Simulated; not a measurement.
# MnPt (P4/mmm): a series of runs, part 2 of 2

The steps go on from the part before.

## (4) Single point, PBE, collinear spin, ferromagnetic start

input.yaml

```yaml
crystal:
  lattice:
    - [2.83, 0.0, 0.0]
    - [0.0, 2.83, 0.0]
    - [0.0, 0.0, 3.66]
  atoms:
    - { symbol: Pt, position: [0.5, 0.5, 0.5] }
    - { symbol: Mn, position: [0.0, 0.0, 0.0], spin: 4.0 }
hamiltonian:
  xc: pbe
  pseudopotentials: { kind: paw }
magnetization:
  spin_polarized: true
kpoints:
  mp_grid: { grid: [9, 9, 7] }
scf:
  occupations: { method: gaussian, width: 0.015 }
output:
  forces: true
  stress: true
  eigenvalues: true
```

Potentials or basis: built-in PAW.

Started as:

```bash
$ dft run input.yaml --threads 2 --pin off --max-ram 5632MiB --backend cpu --events-out ev --progress --plain --runs-dir out
```

Output:

```text
Warning: RAYON_NUM_THREADS=2 ignored (pool sized by the plan → 2); use --threads N
Engine: dft, aarch64-unknown-linux-gnu
Pseudopotentials: kind: paw
Pseudopotential: Pt, paw, valence charge 18, recommended cutoff 420 eV (normal), Pt.paw
Pseudopotential: Mn, paw, valence charge 15, recommended cutoff 420 eV (normal), Mn.paw
Functional definition: PBE
  parameter kappa = 0.804
  parameter beta = 0.06672455060314922
  exchange = pbe_x(kappa = kappa, mu = beta*pi^2/3)
  correlation = pbe_c(beta = beta)
Crystal: 2 atoms, lattice volume = 29.313 Å³
Basis set: ecut = 420 eV, 545 PW (Γ), exchange–correlation on 40×40×50 points (8 copies of the dense FFT grid, shifted against one another)
Bands: 23, of which v1, the nominal top of the filled ones, is band 17 counted from 1 (16 counted from 0)
Symmetry: 16 space group operations
Space group: P4/mmm (ITA 123), of the structure as read, at distance tolerance 3.1e-5 Å
Magnetic group: BNS 123.339 (UNI 999), of the structure as read, at distance tolerance 3.1e-5 Å
k-points: 60 of 567
Non-local potential: Pt, projectors of the file, l = 0: 3, l = 1: 2, l = 2: 2, l = 3: 1
Non-local potential: Mn, projectors of the file, l = 0: 3, l = 1: 2, l = 2: 3, l = 3: 1
PAW form: soft (Blöchl's): semilocal exchange-correlation on the pseudo side does not see the compensation charge
PAW one-centre angular grid: Pt, 590 points (default); XC on 64 Gauss nodes
PAW one-centre angular grid: Mn, 590 points (default); XC on 64 Gauss nodes
Initial density: superposition of atomic densities (chi_scale 0.1, normalization cell)
Starting moments: Σ|m| = 4 μB on 1 of 2 sites
Initial wavefunctions: pseudopotential atomic-orbital guess
Functional: x = pbe(κ = 0.804, μ = 0.2195149727645171), c = pbe(β = 0.06672455060314922)
SCF iter   1: F=—  HF=-16422.648748 eV  |F-HF|=—  |Δ(HF+E_count)|=         —  Δρ=6.47e-2 (↑4.38e-2 ↓6.47e-2)  dr2=4.26e0  dr2_m=9.44e-2  M=3.723 μB ∫|m|=3.775 μB  β_m=0.30  ethr=3.10e-3  ⟨swp⟩=4.8  Hψ=10313  notcnv=0
Mixer restart at iter 1: flushing history
preconditioner: auto → none  [metal: Δε(μ)=0.010 eV  Ē_g=8.887 eV  σ=0.015 eV  W_gap=0.35  n_scr=6 (ndim 8)  ℏωp=28.3 eV  f_vac=0.000  D(μ)=3.60/eV (n_scr^D=48)  sad-step TF]
SCF iter   2: F=—  HF=-16422.388681 eV  |F-HF|=—  |Δ(HF+E_count)|=   2.60e-1  Δρ=3.89e-2 (↑1.95e-2 ↓3.89e-2)  dr2=1.23e0  dr2_m=4.01e-2  M=3.966 μB ∫|m|=4.019 μB  β_m=0.45  ethr=3.10e-3  ⟨swp⟩=2.0  Hψ=4318  notcnv=0  defer=195
SCF iter   3: F=—  HF=-16422.425435 eV  |F-HF|=—  |Δ(HF+E_count)|=   3.68e-2  Δρ=1.35e-2 (↑1.35e-2 ↓1.12e-2)  dr2=2.19e-2  dr2_m=3.20e-2  M=4.170 μB ∫|m|=4.244 μB  β_m=0.64  ethr=3.10e-3  ⟨swp⟩=2.0  Hψ=4264  notcnv=0  defer=195
SCF iter   4: F=—  HF=-16422.450852 eV  |F-HF|=—  |Δ(HF+E_count)|=         —  Δρ=9.92e-3 (↑9.92e-3 ↓5.97e-3)  dr2=1.81e-2  dr2_m=1.32e-2  M=4.209 μB ∫|m|=4.296 μB  β_m=0.64  ethr=6.62e-5  ⟨swp⟩=2.2  Hψ=6064  notcnv=0  defer=178
Mixer restart at iter 4: flushing history
SCF iter   5: F=—  HF=-16422.464297 eV  |F-HF|=—  |Δ(HF+E_count)|=   1.34e-2  Δρ=9.40e-3 (↑9.40e-3 ↓2.89e-3)  dr2=4.27e-2  dr2_m=3.29e-3  M=4.138 μB ∫|m|=4.235 μB  β_m=0.48  ethr=5.47e-5  ⟨swp⟩=3.0  Hψ=5765  notcnv=0  defer=178
SCF iter   6: F=—  HF=-16422.454241 eV  |F-HF|=—  |Δ(HF+E_count)|=   1.01e-2  Δρ=2.82e-3 (↑2.82e-3 ↓1.98e-3)  dr2=1.75e-3  dr2_m=1.14e-3  M=4.182 μB ∫|m|=4.278 μB  β_m=0.53  ethr=5.47e-5  ⟨swp⟩=2.9  Hψ=5384  notcnv=0  defer=177
SCF iter   7: F=—  HF=-16422.455325 eV  |F-HF|=—  |Δ(HF+E_count)|=   1.08e-3  Δρ=7.52e-4 (↑4.51e-4 ↓7.52e-4)  dr2=1.20e-4  dr2_m=6.97e-5  M=4.166 μB ∫|m|=4.267 μB  β_m=0.77  ethr=5.31e-6  ⟨swp⟩=2.3  Hψ=4283  notcnv=0  defer=177
SCF iter   8: F=—  HF=-16422.455576 eV  |F-HF|=—  |Δ(HF+E_count)|=   2.50e-4  Δρ=4.34e-4 (↑4.34e-4 ↓2.65e-4)  dr2=6.92e-5  dr2_m=2.00e-5  M=4.152 μB ∫|m|=4.257 μB  β_m=0.72  ethr=3.65e-7  ⟨swp⟩=2.4  Hψ=4773  notcnv=0  defer=177
SCF iter   9: F=—  HF=-16422.455569 eV  |F-HF|=—  |Δ(HF+E_count)|=   6.25e-6  Δρ=3.47e-4 (↑3.47e-4 ↓8.85e-5)  dr2=2.45e-5  dr2_m=9.37e-6  M=4.145 μB ∫|m|=4.252 μB  β_m=0.59  ethr=2.10e-7  ⟨swp⟩=2.0  Hψ=4392  notcnv=0  defer=177
SCF iter  10: F=—  HF=-16422.455559 eV  |F-HF|=—  |Δ(HF+E_count)|=   9.97e-6  Δρ=9.17e-5 (↑7.11e-5 ↓9.17e-5)  dr2=1.35e-6  dr2_m=1.49e-6  M=4.147 μB ∫|m|=4.253 μB  β_m=0.60  ethr=7.42e-8  ⟨swp⟩=2.3  Hψ=4062  notcnv=0  defer=177
SCF iter  11: F=—  HF=-16422.455560 eV  |F-HF|=—  |Δ(HF+E_count)|=   3.76e-7  Δρ=2.85e-5 (↑2.85e-5 ↓1.15e-5)  dr2=9.93e-8  dr2_m=1.00e-7  M=4.147 μB ∫|m|=4.254 μB  β_m=0.73  ethr=4.10e-9  ⟨swp⟩=2.2  Hψ=4055  notcnv=0  defer=177
SCF iter  12: F=—  HF=-16422.455560 eV  |F-HF|=—  |Δ(HF+E_count)|=   1.38e-9  Δρ=2.34e-6 (↑2.34e-6 ↓2.08e-6)  dr2=1.36e-10  dr2_m=1.21e-9  M=4.147 μB ∫|m|=4.254 μB  β_m=0.80  ethr=3.01e-10  ⟨swp⟩=2.2  Hψ=3814  notcnv=0  defer=177
SCF iter  13: F=-16422.455560 eV  HF=-16422.455560 eV  |F-HF|=4.37e-11  |Δ(HF+E_count)|=  9.31e-10  Δρ=3.83e-7 (↑3.83e-7 ↓3.66e-7)  dr2=2.86e-11  dr2_m=2.74e-11  M=4.147 μB ∫|m|=4.254 μB  ethr=1.00e-12  ⟨swp⟩=4.5  Hψ=9913  notcnv=0
SCF 1 converged in 13 iterations: F = -16422.455560 eV  dr2 = 2.86e-11
SCF converged after 13 iterations
Magnetization: 4.1474 μB (18.5737 up, 14.4263 down)
Absolute magnetization: 4.2549 μB (∫|ρ↑−ρ↓|, with the PAW one-centre terms)
Spin contamination: 0.1045 ħ² per cell (⟨S²⟩ above its minimum at these occupations)
Per-site moments (μB) at R_I (Å): [(0.36302058118965197, 1.1185787683205417), (3.7189381581878416, 1.1185787683205417)]
Free energy (F): -16422.455560 eV
Harris-Foulkes:  -16422.455560 eV  (|F-HF|=4.37e-11)
Internal energy: -16422.455288 eV  (E = F + TS)
E sigma→0 (E₀):  -16422.455424 eV
Entropy (-TS):   -0.000272 eV (-0.136 meV/atom)
Fermi energy:    19.422604 eV
--- Per-component energies (eV) ---
  E_band       = -370.112902
  E_kinetic    = 939.579875
  E_local      = -3342.936004  (includes V_loc(G=0)·N_el)
  E_nonlocal   = 446.609261
  E_hartree    = 1313.256872
  E_xc         = -375.016271
  E_vxc        = -447.705321  (∫ρ·V_xc dr)
  E_paw        = -10757.403460  (= ΣΔE_a)
  E_vpaw       = -592.174377  (= ΣTr[D̂ρ^β])
  E_aug_tail   = 0.000181  (compensation charges beyond the density's cutoff)
  E_ewald      = -4646.545741
  E_smearing   = -0.000272  (= −TS)
  E_closure    = 0.000000  (closes the sum)
  Σ components = -16422.455560   (vs F -16422.455560, Δ=0.00e0)
--- Forces (eV/Å), atoms counted from 1 ---
  atom   1  Pt     0.00000000     0.00000000     0.00000000
  atom   2  Mn     0.00000000     0.00000000     0.00000000
  max |Σ_I F_I| component: 4.42e-29 eV/Å
--- Stress (GPa, compression-positive) ---
        5.636981       0.000000       0.000000
        0.000000       5.636981       0.000000
        0.000000       0.000000       1.602806
  P = ⅓ Tr σ = 4.2923 GPa (42.923 kbar)
--- Band table (eV; the first three rows and the last of 120) ---
  k-point 0 ↑: bands = ["-79.0653", "-61.5891", "-33.3071", "-33.2278", "-33.2278", "-30.2993", "-30.2993", "-30.2739", "10.1301", "13.3879", "13.5593", "16.1535", "16.1535", "16.7967", "17.4388", "18.0844", "18.9909", "19.3343", "19.3343", "22.3421", "29.6943", "29.8778", "29.8778"]
  k-point 1 ↑: bands = ["-79.0652", "-61.5891", "-33.3070", "-33.2273", "-33.2273", "-30.2998", "-30.2998", "-30.2772", "10.3997", "13.5016", "13.6547", "16.2483", "16.2483", "16.6518", "17.5058", "17.9760", "18.9107", "19.0692", "19.0692", "21.1216", "30.4488", "30.4488", "31.2215"]
  k-point 2 ↑: bands = ["-79.0652", "-61.5891", "-33.3066", "-33.2262", "-33.2262", "-30.3011", "-30.3011", "-30.2844", "11.1421", "13.7586", "13.9077", "16.2894", "16.5309", "16.5309", "17.6848", "17.6935", "18.4395", "18.4395", "18.6937", "19.0046", "31.9677", "31.9677", "33.9634"]
  k-point 59 ↓: bands = ["-78.8128", "-57.4996", "-33.1131", "-33.1126", "-32.9881", "-26.3943", "-26.3940", "-26.3060", "14.1500", "14.9755", "15.0457", "17.2249", "18.4221", "18.5281", "18.7269", "20.0727", "21.5762", "22.3964", "25.3514", "27.0001", "27.0118", "28.1737", "28.8989"]
```

It took 4.2 s on 2 threads of Arm Neoverse V1, shared host; peak memory 0.36 GiB.

What came out:

```
Free energy            : -16422.4556 eV
Pressure               : 4.3 GPa
Band gap on the k mesh : none (metal or under the smearing width)
Net moment             : 4.15 μB per cell
Absolute moment        : 4.25 μB per cell
Site moments           : Pt +0.36; Mn +3.72 μB
```

Levels at points of the mesh, in eV from the Fermi level:
Spin up:
```csv
k point,band 17,band 18,band 19,band 20,band 21,band 22
"(0.00, 0.00, 0.00)",-0.43,-0.09,-0.09,2.92,10.27,10.46
```
Spin down:
| k point | band 10 | band 11 | band 12 | band 13 | band 14 | band 15 | band 16 | band 17 | band 18 | band 19 |
| --- | --- | --- | --- | --- | --- | --- | --- | --- | --- | --- |
| (0.00, 0.00, 0.00) | -5.33 | -5.30 | -2.31 | -2.31 | -1.05 | 0.50 | 1.70 | 2.53 | 2.64 | 2.64 |

## (5) Single point, PBE, collinear spin, ferromagnetic start

Changes to input.yaml since step 4:

```diff
@@ -16,3 +16,3 @@
 scf:
-  occupations: { method: gaussian, width: 0.015 }
+  occupations: { method: gaussian, width: 0.016 }
 output:
@@ -21 +21,5 @@
   eigenvalues: true
+  write_density: true
+  write_potential: true
+  elf: true
+  volumetric_format: npy
```

Started as:

```bash
$ dft run input.yaml --threads 2 --pin off --max-ram 5632MiB --backend cpu --events-out ev --progress --plain --runs-dir out
```

Run time: 4.8 s. Hardware: 2 threads of Arm Neoverse V1, shared host; peak memory 0.36 GiB.

It converged, with:

```
Free energy            : -16422.4556 eV
Pressure               : 4.3 GPa
Band gap on the k mesh : none (metal or under the smearing width)
Net moment             : 4.15 μB per cell
Absolute moment        : 4.26 μB per cell
Site moments           : Pt +0.36; Mn +3.72 μB
```

Stress tensor (GPa, compression positive):
```
5.68 0.00 0.00
0.00 5.68 0.00
0.00 0.00 1.59
```

Levels at points of the mesh, in eV from the Fermi level:
Spin up:
```csv
k point,band 17,band 18,band 19,band 20,band 21,band 22
"(0.00, 0.00, 0.00)",-0.43,-0.09,-0.09,2.92,10.27,10.45
```
Spin down:
```
           k point  band 12  band 13  band 14  band 15  band 16  band 17
(0.00, 0.00, 0.00)    -2.31    -2.31    -1.05     0.50     1.70     2.53
```

Spin-orbit coupling is left out, which matters for the levels of Pt.

## (6) Overview

```tsv
smearing	gap on the mesh (eV)	pressure (GPa)	moment (μB)
gaussian 0.013 eV	none	4.2	4.14
gaussian 0.014 eV	none	4.3	4.14
gaussian 0.015 eV	none	4.3	4.15
gaussian 0.016 eV	none	4.3	4.15
```

Alike in all rows: task single point; level PBE; potentials or basis built-in PAW; spin collinear, ferromagnetic start; cell as given; k mesh 9 × 9 × 7; cutoff (eV) 420.

Every run on the cell as given and a fine mesh finds a metal.

Absolute energies hang on the potentials; compare differences alone.
